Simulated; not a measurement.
**GaSb: random displacements**

These are results of an electronic-structure code, DFT PBE, scalar-relativistic, plane waves, PAW, not measurements. The runs took a 420 eV cutoff, a Γ-centred 8×8×8 mesh and Gaussian smearing (0.15 eV). No spin polarisation. Energies are free energies at this smearing, counted from the undisturbed cell; pressure is positive in compression.

Reference structure (as given, not relaxed at this level):

```yaml
crystal:
  lattice:
    - [6.11800, 0.00000, 0.00000]
    - [0.00000, -6.11800, 0.00000]
    - [0.00000, 0.00000, -6.11800]
  atoms:
    - { symbol: Ga, position: [0.00000, 0.50000, 0.50000] }
    - { symbol: Ga, position: [0.50000, 0.00000, 0.50000] }
    - { symbol: Ga, position: [0.50000, 0.50000, 0.00000] }
    - { symbol: Ga, position: [0.00000, 0.00000, 0.00000] }
    - { symbol: Sb, position: [0.75000, 0.75000, 0.75000] }
    - { symbol: Sb, position: [0.25000, 0.25000, 0.75000] }
    - { symbol: Sb, position: [0.25000, 0.75000, 0.25000] }
    - { symbol: Sb, position: [0.75000, 0.25000, 0.25000] }
```

The atoms are displaced (Å, in the unstrained cell):

| atom | ux | uy | uz |
| --- | --- | --- | --- |
| Ga1 | 0.060 | 0.540 | 0.286 |
| Ga2 | -0.015 | 0.259 | 0.183 |
| Ga3 | -0.001 | -0.331 | -0.051 |
| Ga4 | 0.146 | 0.229 | -0.064 |
| Sb5 | 0.121 | -0.797 | -0.561 |
| Sb6 | -0.180 | 0.260 | -0.063 |
| Sb7 | -0.192 | -0.186 | 0.014 |
| Sb8 | 0.061 | 0.026 | 0.254 |

The cell is not strained.

Question: What are the energy change, the stress and the forces?

Answer: ΔE = 1099.6 meV/atom; stress (xx, yy, zz, yz, xz, xy; compression positive) (23.14, 6.49, 16.19, 1.91, -15.81, -4.30) GPa.
| atom | Fx (eV/Å) | Fy | Fz |
| --- | --- | --- | --- |
| Ga1 | 1.13 | -1.95 | -1.68 |
| Ga2 | 1.68 | -1.67 | -1.50 |
| Ga3 | 0.19 | 0.52 | 0.95 |
| Ga4 | 9.82 | -6.43 | -5.38 |
| Sb5 | -15.14 | 6.00 | 10.26 |
| Sb6 | 2.62 | -1.91 | 1.00 |
| Sb7 | 2.21 | 5.04 | -4.03 |
| Sb8 | -2.50 | 0.41 | 0.38 |

Cost: 1 run of about 7.8 core-minutes, on Arm Neoverse V1 (shared hosts).